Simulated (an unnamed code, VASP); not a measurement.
# One calculation of AlPt, two programs

File INCAR:

```
PREC = Accurate ; ENCUT = 600
EDIFF = 1E-6 ; ISMEAR = 0
SIGMA = 0.1 ; LREAL = False
LASPH = True ; NELM = 100
ALGO = Fast ; ISIF = 3
LWAVE = False ; LCHARG = False
GGA = PE ; IBRION = 2
NSW = 100 ; EDIFFG = -0.005
```

File KPOINTS:

```
regular mesh
0
Gamma
  8 8 8
```

File POSCAR:

```
AlPt
1.0
    4.8789320700      0.0000000000      0.0000000000
    0.0000000000      4.8789320700      0.0000000000
    0.0000000000      0.0000000000      4.8789320700
Al Pt
4 4
Direct
    0.8440321000      0.8440321000      0.8440321000
    0.6559679000      0.1559679000      0.3440321000
    0.3440321000      0.6559679000      0.1559679000
    0.1559679000      0.3440321000      0.6559679000
    0.1550630600      0.1550630600      0.1550630600
    0.3449369400      0.8449369400      0.6550630600
    0.6550630600      0.3449369400      0.8449369400
    0.8449369400      0.6550630600      0.3449369400
```

Input for the unnamed code:

```yaml
crystal:
  lattice:
    - [4.87893207, 0.0, 0.0]
    - [0.0, 4.87893207, 0.0]
    - [0.0, 0.0, 4.87893207]
  atoms:
    - { symbol: Al, position: [0.8440321, 0.8440321, 0.8440321] }
    - { symbol: Al, position: [0.6559679, 0.1559679, 0.3440321] }
    - { symbol: Al, position: [0.3440321, 0.6559679, 0.1559679] }
    - { symbol: Al, position: [0.1559679, 0.3440321, 0.6559679] }
    - { symbol: Pt, position: [0.15506306, 0.15506306, 0.15506306] }
    - { symbol: Pt, position: [0.34493694, 0.84493694, 0.65506306] }
    - { symbol: Pt, position: [0.65506306, 0.34493694, 0.84493694] }
    - { symbol: Pt, position: [0.84493694, 0.65506306, 0.34493694] }
basis:
  ecutwfc: 420
kpoints:
  mp_grid: { grid: [8, 8, 8] }
hamiltonian:
  xc: pbe
scf:
  occupations: { method: gaussian, width: 0.1 }
output:
  forces: true
  stress: true
  eigenvalues: true
relax:
  adjacent_minimum: "off"
  f_tol: 0.005
  max_steps: 80
  cell: { stress_tol: 0.05 }
```

The cell is a database's computed one.

Alike in both runs: task relaxation of cell and atoms; functional PBE; k mesh 8 × 8 × 8; occupations gaussian, width 0.1 eV; no spin polarisation.

|  | VASP | unnamed code |
| --- | --- | --- |
| version | VASP 6.6.1 | unnamed code |
| potentials or method | VASP PAW PBE potentials, release 64 (Al, Pt) | scalar-relativistic, plane waves, PAW |
| plane-wave cutoff (eV) | 600 | 420 |
| valence electrons in the cell | 52 | 84 |

|  | VASP | unnamed code | unnamed code less VASP |
| --- | --- | --- | --- |
| gap on the k mesh at the Fermi level, each at its own relaxed structure (eV) | none | none | - |
| relaxed volume (Å³/atom) | 14.84 | 14.85 | +0.009 |
| relaxed cell length with the largest relative difference (Å) | 4.915 | 4.916 | +0.0010 |
| energy change over the relaxation (meV/atom) | -4 | -5 | -0.3 |

A gap of «none» marks a metal or a gap that the smearing closes. The two sets of potentials don't hold the same shells in valence.

Spin-orbit coupling is left out, which matters for the levels of Pt.

Cost of the runs:

- unnamed code: 148 s of wall time on 2 threads of an AMD EPYC (Zen 3), started by `dft run input.yaml --threads 2 --pin off --max-ram 5120MiB --backend cpu --events-out ev --progress --plain --runs-dir out`.

Each time is that of a single run on a host shared with other jobs, which can slow it. The unnamed code's time covers its whole relaxation, of 5 steps. The unnamed code was a development build.
